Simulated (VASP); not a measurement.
## Th under changes of volume

One of the cells (35.408 Å³/atom); the others are scaled copies at fixed shape and fractional positions:

```
CELL_PARAMETERS angstrom
-2.06861 2.06861 2.06861
2.06861 -2.06861 2.06861
2.06861 2.06861 -2.06861
ATOMIC_POSITIONS crystal
Th 0.00000 0.00000 0.00000
```

This isn't the form of Th at room conditions, which is fcc.

```yaml
Program: VASP 6.6.1
Functional: PBE
Potentials_or_basis: VASP PAW PBE potentials, release 64 (Th)
Cutoff: 520 eV
k_mesh: 9 × 9 × 9
Occupations: fermi-dirac, width 0.05 eV
Spin: no spin polarisation
```

| volume (Å³/atom) | energy over the lowest point (meV/atom) | pressure (GPa) |
| --- | --- | --- |
| 33.325 | 0.00 | -1.4 |
| 34.019 | 8.75 | -2.4 |
| 35.408 | 37.51 | -4.1 |
| 36.102 | 57.02 | -4.9 |
| 36.796 | ? | ? |

**Question.** What does the run at 36.796 Å³/atom give?

**Answer.** Energy over the lowest point 79.67 meV/atom; pressure -5.6 GPa.

Worked out: A Birch-Murnaghan fit of order 2 (a polynomial in V^(-2/3)) to the other rows has its minimum at 32.37 Å³/atom, just outside them, with B0 = V·E''(V) = 55 GPa. It gives 79.30 meV/atom at 36.796 Å³/atom, against the run's 79.67, and -dE/dV = -5.5 GPa, against -5.6.

Energies are extrapolated to zero smearing.

Run times: 5 timed runs behind this (PBE equation of state) needed 15 to 22 s of wall time each (median 18 s), on one MPI rank of Intel Xeon Platinum 8488C (Sapphire Rapids). Launch command: `mpirun -np 1 vasp_std > vasp.out`. The hosts were shared, so the times are rough.
